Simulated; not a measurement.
# Two states of YbMn₂Ge₂

```yaml
crystal:
  lattice:
    - [-1.99912, 1.99912, 5.40958]
    - [1.99912, -1.99912, 5.40958]
    - [3.99825, 3.99825, -10.81916]
  atoms:
    - { symbol: Ge, position: [0.38630, 0.38630, 0.00000] }
    - { symbol: Ge, position: [0.38630, 0.38630, 0.50000] }
    - { symbol: Ge, position: [0.61370, 0.61370, 0.00000] }
    - { symbol: Ge, position: [0.61370, 0.61370, 0.50000] }
    - { symbol: Mn, position: [0.75000, 0.25000, 0.25000] }
    - { symbol: Mn, position: [0.75000, 0.25000, 0.75000] }
    - { symbol: Mn, position: [0.25000, 0.75000, 0.25000] }
    - { symbol: Mn, position: [0.25000, 0.75000, 0.75000] }
    - { symbol: Yb, position: [0.00000, 0.00000, 0.00000] }
    - { symbol: Yb, position: [0.00000, 0.00000, 0.50000] }
```

The numbers come from plane-wave PAW DFT: PBE, with U_eff = 2.53 eV on Mn d, U_eff = 7.42 eV on Yb f (all-electron-ortho-atomic projectors), 420 eV, 6×6×3 Γ-centred k points, fermi-dirac occupations (width 0.1 eV). Nothing was relaxed.

State A: Mn5 down, Mn6 down, Mn7 up, Mn8 up (collinear spin). State B: Mn5 up, Mn6 down, Mn7 up, Mn8 down (collinear spin).

Task: Compare the two self-consistent states.

Result: State A is lower by 52.8 meV an atom at zero smearing; in free energy at this smearing B lies +51.4 meV an atom from A.

```
state  free energy (meV/atom)  largest moment in a small sphere (μB)  net moment (μB/cell)  gap on mesh (eV)  pressure (GPa)  largest force (eV/Å)
    A                     0.0                                   3.65                  0.00             metal            11.7                  0.36
    B                    51.4                                   3.68                  0.00             metal            12.7                  0.63
```

Origin: a database entry at a rescaled volume. Caveats: the k mesh is coarse if the cell is a metal; atoms or cell far from equilibrium.

Timing: of two timed runs behind this (inputs of 10 atoms), the shorter took 2.6 min of wall time and the longer 3.9 min, on 2 threads (processor not recorded). The program was a development build.
